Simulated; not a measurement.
Level of theory: DFT PBE, scalar-relativistic, plane waves, PAW. Cutoff 420 eV, Γ-centred meshes of about 0.25 Å⁻¹ or finer for metals and 0.3 Å⁻¹ for insulators (2π included), Gaussian smearing. No spin polarisation.

A is a structure of K4ZnP2 on record, a cell as deposited in COD. B is the lowest cell that a search over 24 trial structures found without seeing A, relaxed at this level.

A.

```cif
data_structure
_symmetry_space_group_name_H-M 'R-3m:H'
_symmetry_Int_Tables_number 166
_cell_length_a 5.6640
_cell_length_b 5.6640
_cell_length_c 26.1010
_cell_angle_alpha 90.000
_cell_angle_beta 90.000
_cell_angle_gamma 120.000
_cell_volume 725.16
loop_
_atom_site_label
_atom_site_type_symbol
_atom_site_symmetry_multiplicity
_atom_site_Wyckoff_symbol
_atom_site_fract_x
_atom_site_fract_y
_atom_site_fract_z
_atom_site_occupancy
K1 K 6 c 0.33333 0.66667 0.05607 1
K2 K 6 c 0.00000 0.00000 0.20860 1
Zn1 Zn 3 a 0.00000 0.00000 0.00000 1
P1 P 6 c 0.00000 0.00000 0.08450 1
```

B.

```cif
data_structure
_symmetry_space_group_name_H-M 'R-3m:H'
_symmetry_Int_Tables_number 166
_cell_length_a 5.6729
_cell_length_b 5.6729
_cell_length_c 26.2827
_cell_angle_alpha 90.000
_cell_angle_beta 90.000
_cell_angle_gamma 120.000
_cell_volume 732.50
loop_
_atom_site_label
_atom_site_type_symbol
_atom_site_symmetry_multiplicity
_atom_site_Wyckoff_symbol
_atom_site_fract_x
_atom_site_fract_y
_atom_site_fract_z
_atom_site_occupancy
K1 K 6 c 0.33333 0.66667 0.87530 1
K2 K 6 c 0.66667 0.33333 0.71944 1
Zn1 Zn 3 a 0.00000 0.00000 0.00000 1
P1 P 6 c 0.33333 0.66667 0.75120 1
```

Question: Relax A in the same way. Is it the structure of B, and which is lower?

Answer: A relaxes into the same structure; its volume changes by 1.2 % to 34.94 Å³/atom. The two are level, and the search found it.

Some candidate types were left out of the draw beforehand, so a known form may be missing.

Run times: 3 of the runs behind this (PBE cell relaxation; inputs of 7 atoms) needed 33 to 92 s of wall time each, on one thread of Arm Neoverse V2. Launch command: `dft run input.yaml --threads 1 --pin off --max-ram 2560MiB --backend cpu --events-out ev --progress --plain --runs-dir out`. The hosts were shared with other jobs. The program was a development build.
